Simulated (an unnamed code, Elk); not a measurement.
# CuI at several volumes, all electrons

```
Cu I
1.0
     3.73317   -3.71109    0.00000
     3.73317    3.71109    0.00000
     0.00000    0.00000    4.30700
Cu I
2 2
Direct
  0.42044 0.57956 0.75000
  0.57956 0.42044 0.25000
  0.77004 0.22996 0.75000
  0.22996 0.77004 0.25000
```

Atoms are numbered in the order listed.

Structure from Materials Project entry mp-1007922 (possibly hypothetical), not relaxed further.

No spin–orbit coupling, which matters for the heavy atoms here.

Method: Elk 11.2.3 with local patches, DFT, PBE, all-electron APW+lo, Dirac cores, scalar-relativistic bands.

Sampling and basis: a Γ-centred 5×5×7 k mesh, Fermi–Dirac smearing of 0.0136 eV, R·Kmax = 8 on the mean sphere radius, lmax = 10, no spin polarisation; the unnamed code's LAPW agrees with Elk's plain run of this crystal within 0.15 eV in the gap (where the two part, Elk's levels and gaps are left out).

Sphere radii are held at Cu 2.13, I 2.31 bohr in all runs.

```csv
run,gap on the k mesh (eV),sphere charge Cu1 (e),sphere charge I3 (e)
V/V(cell) = 0.94,1.08,27.694,50.006
V/V(cell) = 0.96,1.05,27.678,49.998
V/V(cell) = 0.98,1.03,27.663,49.991
V/V(cell) = 0.99,1.02,27.655,49.987
V/V(cell) = 1,1.01,27.648,49.984
V/V(cell) = 1.01,1.00,27.642,49.980
V/V(cell) = 1.02,0.99,27.635,49.977
V/V(cell) = 1.04,0.97,27.623,49.971
V/V(cell) = 1.06,0.95,27.611,49.966
```

Wall time with 4 atoms in the input: unnamed code, 2.3 min, on one thread of Arm Neoverse V1 (where recorded). Some hosts were shared, and the unnamed code was a development build.
